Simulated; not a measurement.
All cells below were computed with PBE (plane-wave PAW, no spin polarisation, atoms fixed as given).

Question: Rank them by pressure, from most stretched to most compressed.
A.
ScCl3 (420 eV, 5×5×5 mesh on the cell that ran, as a rule the primitive one, cold 0.0216 eV)
```cif
data_structure
_symmetry_space_group_name_H-M 'R-3:H'
_symmetry_Int_Tables_number 148
_cell_length_a 6.3427
_cell_length_b 6.3427
_cell_length_c 17.6650
_cell_angle_alpha 90.000
_cell_angle_beta 90.000
_cell_angle_gamma 120.000
_cell_volume 615.45
loop_
_atom_site_label
_atom_site_type_symbol
_atom_site_symmetry_multiplicity
_atom_site_Wyckoff_symbol
_atom_site_fract_x
_atom_site_fract_y
_atom_site_fract_z
_atom_site_occupancy
Cl1 Cl 18 f 0.33337 0.00003 0.25133 1
Sc1 Sc 6 c 0.66667 0.33333 0.00003 1
```
B.
HgI2 (420 eV, 6×6×2 mesh on the cell that ran, as a rule the primitive one, fermi-dirac 0.1 eV)
```
Hg I
1.0
     4.34919    0.00000    0.00000
     0.00000    4.34919    0.00000
     0.00000    0.00000   12.29129
Hg I
2 4
Direct
  0.25000 0.75000 0.25000
  0.75000 0.25000 0.75000
  0.25000 0.25000 0.39120
  0.25000 0.25000 0.89120
  0.75000 0.75000 0.60880
  0.75000 0.75000 0.10880
```
C.
CsSbF6 (420 eV, 5×5×5 mesh on the cell that ran, as a rule the primitive one, fermi-dirac 0.1 eV)
```
Cs Sb F
1.0
     3.94463    2.27744    2.74854
    -3.94463    2.27744    2.74854
     0.00000   -4.55487    2.74854
Cs Sb F
1 1 6
Direct
  0.50000 0.50000 0.50000
  0.00000 0.00000 0.00000
  0.19930 0.28390 0.91790
  0.91790 0.19930 0.28390
  0.28390 0.91790 0.19930
  0.80070 0.71610 0.08210
  0.08210 0.80070 0.71610
  0.71610 0.08210 0.80070
```

Answer: A (-2.1 GPa), B (3.1 GPa), C (6.6 GPa).

Origins: CsSbF6, a database entry at a rescaled volume; HgI2, a database entry at a rescaled volume; ScCl3, a database entry at a rescaled volume.

Cost: 3 timed runs behind this (inputs of 6 to 8 atoms) took 56 to 80 s of wall time each, on one thread (processor not recorded). The program was a development build.
